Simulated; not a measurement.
## Al$_{5}$W: computed properties

Computed with DFT PBE, scalar-relativistic, plane waves, PAW.

Cutoff 420 eV; k points 9×9×4 on the computed 12-atom cell (Γ-centred); Gaussian smearing, width 0.10 eV; no spin polarisation.

The structure is relaxed at this level of theory with its symmetry kept. Whether it is the stable form of this composition wasn't checked.

```yaml
crystal:
  lattice:
    - [4.91148, 0.00000, 0.00000]
    - [-2.45574, 4.25347, 0.00000]
    - [0.00000, 0.00000, 8.88153]
  atoms:
    - { symbol: Al, position: [0.00000, 0.00000, 0.75000] }
    - { symbol: Al, position: [0.00000, 0.00000, 0.25000] }
    - { symbol: Al, position: [0.33333, 0.66667, 0.75000] }
    - { symbol: Al, position: [0.66667, 0.33333, 0.25000] }
    - { symbol: Al, position: [0.33808, 0.33808, 0.00000] }
    - { symbol: Al, position: [0.00000, 0.33808, 0.50000] }
    - { symbol: Al, position: [0.33808, 0.00000, 0.50000] }
    - { symbol: Al, position: [0.66192, 0.00000, 0.00000] }
    - { symbol: Al, position: [0.00000, 0.66192, 0.00000] }
    - { symbol: Al, position: [0.66192, 0.66192, 0.50000] }
    - { symbol: W, position: [0.33333, 0.66667, 0.25000] }
    - { symbol: W, position: [0.66667, 0.33333, 0.75000] }
```

| Property | Result |
| --- | --- |
| Space group | P6_322 (No. 182) |
| Volume per atom | 15.46 Å³ |
| Formation energy from the elements' standard states (uncorrected) | -0.154 eV/atom |
| Kohn–Sham band gap | none (metal) |
| Density of states at the Fermi level | 1.96 states/eV per cell |
| Löwdin character within 0.5 eV of the Fermi level | Al 3p 44 %, W 5d 39 %, Al 3s 12 % |
| Bulk modulus | 126 GPa |
| Its pressure derivative | 4.2 |

Spin-orbit coupling is left out, which matters for the bands of heavy elements.

Cost: 9 runs of about 11 core-minutes in all, on Intel Xeon 6975P-C (Granite Rapids) (shared hosts).